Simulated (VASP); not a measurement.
A run of VASP 6.6.1 is set up as follows.

Contents of POSCAR:

```
Mg2Ge
1.0
    0.0000000000      3.1890000000      3.1890000000
    3.1890000000      0.0000000000      3.1890000000
    3.1890000000      3.1890000000      0.0000000000
Ge Mg
1 2
Cartesian
    0.0000000000      0.0000000000      0.0000000000
    4.7835000000      4.7835000000      4.7835000000
    1.5945000000      1.5945000000      1.5945000000
```

The input INCAR.step1:

```
PREC     = Accurate       # precision mode
ENCUT    = 520            # plane-wave cutoff, eV
EDIFF    = 1E-5           # SCF threshold, eV
ISMEAR   = 1              # smearing method
SIGMA    = 0.2            # smearing width, eV
LREAL    = False          # projectors in reciprocal space
LASPH    = True           # aspherical terms in the spheres
NELM     = 80             # most SCF steps
ALGO     = Normal         # electronic algorithm
ISIF     = 2              # what is computed and relaxed
LWAVE    = True           # write WAVECAR
LCHARG   = False          # write CHGCAR
GGA      = PE             # functional
```

File INCAR.step2:

```
PREC     = Accurate       # precision mode
ENCUT    = 520            # plane-wave cutoff, eV
EDIFF    = 1E-7           # SCF threshold, eV
ISMEAR   = 1              # smearing method
SIGMA    = 0.2            # smearing width, eV
LREAL    = False          # projectors in reciprocal space
LASPH    = True           # aspherical terms in the spheres
NELM     = 80             # most SCF steps
ALGO     = Normal         # electronic algorithm
ISIF     = 2              # what is computed and relaxed
LWAVE    = False          # write WAVECAR
LCHARG   = False          # write CHGCAR
GGA      = PE             # functional
LHFCALC  = True           # exact exchange
AEXX     = 0.25           # exact-exchange fraction
PRECFOCK = Fast         
IVDW     = 11             # dispersion correction
LORBIT   = 10             # projections on sites
ISTART   = 1
```

Contents of KPOINTS:

```
regular mesh
0
Gamma
  4 4 4
```

Potentials or basis: VASP PAW PBE potentials, release 54 (Ge_d, Mg).

The run is started by

```console
$ cat potpaw_PBE.54/Ge_d/POTCAR potpaw_PBE.54/Mg/POTCAR > POTCAR
$ cp INCAR.step1 INCAR
$ mpirun -np 1 vasp_std > vasp.out
$ cp INCAR.step2 INCAR
$ mpirun -np 1 vasp_std > vasp.out
```

(1) Predict the dispersion energy per atom.

(2) What does it give for the band gap on the k mesh?

(3) Predict the pressure.

## Answers

(1) -0.248 eV.

(2) 1.19 eV, indirect (least direct gap 2.42 eV).

(3) -2.4 GPa.

Caveat: the k mesh is coarse (spacing up to 0.43 Å⁻¹), so the values aren't converged, least of all with exact exchange; the PAW data sets were made with another functional, which shifts forces and pressure a little.

The VASP run behind this (3 atoms in its input) took 4.8 min (wall time) on one MPI rank of Intel Xeon Platinum 8259CL (Skylake/Cascade Lake). The host was shared with other jobs.
